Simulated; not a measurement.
This script for the program through its Python package starts 5 runs on NiH, space group Fm-3m. What input does the engine get in each?

Script `run_fsm.py`:
```python
"""Energy of NiH against a locked total moment."""

import warnings

import dft as az
from pymatgen.core import Lattice, Structure
from pymatgen.io.ase import AseAtomsAdaptor

FUNCTIONAL = "lda"
KMESH = (15, 15, 15)
OCCUPATIONS = "gaussian"
WIDTH_EV = 0.05

warnings.simplefilter("ignore", az.DeckWarning)

pmg_structure = Structure(
    Lattice([(0.0, 1.83867, 1.83867), (1.83867, 0.0, 1.83867), (1.83867, 1.83867, 0.0)]),
    ["Ni", "H"],
    [
        (0.0, 0.0, 0.0),
        (0.5, 0.5, 0.5),
    ],
)
crystal = az.Crystal.from_ase(AseAtomsAdaptor.get_atoms(pmg_structure))

calculation = (
    crystal.calculation()
    .functional(FUNCTIONAL)
    .pseudopotentials("paw")
    .kpoints(*KMESH)
    .occupations(OCCUPATIONS, width=WIDTH_EV)
)
# a hard lock holds the total moment, with one Fermi level a spin
rows = []
for total in [0.0, 0.4, 0.9, 1.3, 1.8]:
    summary = calculation.spin("collinear", total=total, lock="hard").run(threads=1, pin="off").report
    up, down = summary["spin_fermi_energies_ev"]
    rows.append((total, summary["free_energy_ev"], up - down, summary["absolute_magnetization_mub"]))
reference = rows[0][1]
rows = [(m, 1000 * (e - reference), split, size) for m, e, split, size in rows]
lines = [",".join(["total muB", "F - F(0) meV", "EF up - down eV", "absolute muB"])] + [",".join(f"{v:.4f}" if isinstance(v, float) else str(v) for v in row) for row in rows]
print("\n".join(lines))
with open("fsm.csv", "w") as handle:
    handle.write("\n".join(lines) + "\n")
best = min(rows, key=lambda row: row[1])
print(f"lowest at {best[0]} muB per cell, {best[1]:.1f} meV against the first point")
```

Run 1:
```yaml
crystal:
  lattice:
    - [0.0, 1.83867, 1.83867]
    - [1.83867, 0.0, 1.83867]
    - [1.83867, 1.83867, 0.0]
  atoms:
    - { symbol: Ni, position: [0.0, 0.0, 0.0] }
    - { symbol: H, position: [0.5, 0.5, 0.5] }
kpoints:
  mp_grid:
    grid: [15, 15, 15]
hamiltonian:
  xc: lda
  pseudopotentials:
    kind: paw
magnetization:
  spin_polarized: true
  initial_magnetization: 0.0
  spin_locking:
    lock_magnetization: hard
scf:
  occupations:
    method: gaussian
    width: 0.05
```

Run 2, against run 1:
```diff
-  initial_magnetization: 0.0
+  initial_magnetization: 0.4
```

Run 3, against run 1:
```diff
-  initial_magnetization: 0.0
+  initial_magnetization: 0.9
```

Run 4, against run 1:
```diff
-  initial_magnetization: 0.0
+  initial_magnetization: 1.3
```

Run 5, against run 1:
```diff
-  initial_magnetization: 0.0
+  initial_magnetization: 1.8
```

```console
$ python run_fsm.py
RunWarning: this spin-polarised run has no starting moment large enough to seed its density, and nothing else in its deck makes the two spin channels differ, so an SCF from that start keeps the magnetisation at zero until it first converges, unless a state found ahead of a linear-response series gives it moments [...]
total muB,F - F(0) meV,EF up - down eV,absolute muB
0.0000,0.0000,0.0000,0.0000
0.4000,65.9915,0.7176,0.4044
0.9000,393.5336,2.1543,0.9000
1.3000,1095.0114,4.0537,1.3000
1.8000,2228.7058,5.0693,1.8000
lowest at 0.0 muB per cell, 0.0 meV against the first point
```
(Warnings from the package without file and line, shortened.)

The lowest point lies at 0 μB a cell, the first of the scan; at 1.8 μB the energy is 2229 meV above the lowest.

Reading the output:
- This cell is a computed structure, which may not be the phase found in nature.
- Only points where the Fermi levels of the two spins meet (minima, maxima and zero moment) are free solutions; a shallow minimum can lie between the points.
- The script silences the warnings on its input, which a real study should read.
- Timing: 15 s on 1 thread of Arm Neoverse V2 (shared host), peak memory 0.43 GiB.
